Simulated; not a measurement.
# AlGaN2: the cost of one run

Program: an electronic-structure code. Level of theory: DFT PBEsol, scalar-relativistic, plane waves, PAW. These are calculated values, not measurements.

9 further runs of the same task are left out: 9 set aside as unsound or not needed.

**1. The structure to begin with**

It takes space group P-4m2 (No. 115, tetragonal). Conventional cell: a = 3.143 Å, b = 3.143 Å, c = 4.423 Å, α = 90.00°, β = 90.00°, γ = 90.00°. Al (site symmetry -4m2) has 4 N at 1.90 Å as nearest neighbours. Ga (site symmetry -4m2) has 4 N at 1.95 Å as nearest neighbours. N (site symmetry 2mm) is surrounded by 2 Al at 1.90 Å and 2 Ga at 1.95 Å.

Structure file:

```
Al Ga N
1.0
     3.14265    0.00000    0.00000
     0.00000    3.14265    0.00000
     0.00000    0.00000    4.42291
Al Ga N
1 1 2
Direct
  0.50000 0.50000 0.50000
  0.00000 0.00000 0.00000
  0.50000 0.00000 0.73965
  0.00000 0.50000 0.26035
```

It goes back to an entry of the Materials Project, which need not be the stable form.

This cell was relaxed beforehand with the same method: volume 10.92 Å³/atom, gap on the mesh 2.78 eV.

**2. Plan of the line**

The energy is mapped over a normal mode and a strain (zone-centre modes of the cell shown) (x along [1 0 0], y along [0 1 0], z along [0 0 1] of the conventional cell).

- amplitude of mode 4 (252 cm⁻¹), largest displacement in the unstrained cell: 11 values from −0.149 to 0.149 Å
- strain +e along z and -e/2 along x and y: 7 values from −7.00 to 7.00 %

Nothing else is relaxed (the pattern is fixed in fractional coordinates). Energies count from the relaxed high-symmetry cell. Points are written as (first, second).

The modes come from a phonon run on the reference cell, made beforehand.

Displacement patterns for an amplitude of 1 (Å):

| atom | x1 | y1 | z1 |
| --- | --- | --- | --- |
| Al1 | 1.000 | 0.000 | 0.000 |
| Ga2 | -0.540 | 0.000 | 0.000 |
| N3 | -0.100 | 0.000 | 0.000 |
| N4 | 0.863 | 0.000 | 0.000 |

**3. Grid point (−0.060 Å, −4.67 %)**

input.yaml

```yaml
crystal:
  lattice:
    - [3.2160343142, 0.0, 0.0]
    - [0.0, 3.2160343142, 0.0]
    - [0.0, 0.0, 4.2163645955]
  atoms:
    - { symbol: Al, position: [0.4810351339, 0.5, 0.5] }
    - { symbol: Ga, position: [0.0102439277, 0.0, 0.0] }
    - { symbol: "N", position: [0.5019005042, 0.0, 0.7396491362] }
    - { symbol: "N", position: [-0.0163601393, 0.5, 0.2603508638] }
basis:
  ecutwfc: 520.0
kpoints:
  mp_grid: { grid: [8, 8, 6] }
hamiltonian:
  xc: pbesol
scf:
  occupations: { method: gaussian, width: 0.05 }
output:
  forces: true
  stress: true
  eigenvalues: true
```

Launch:

```console
$ dft run input.yaml --threads 1 --pin off --max-ram 2048MiB --backend cpu --events-out ev --progress --plain --runs-dir out
```

What time and memory should one allow on 1 thread of Arm Neoverse V2, shared host?

About 8.8 s, with a peak of 0.41 GiB.
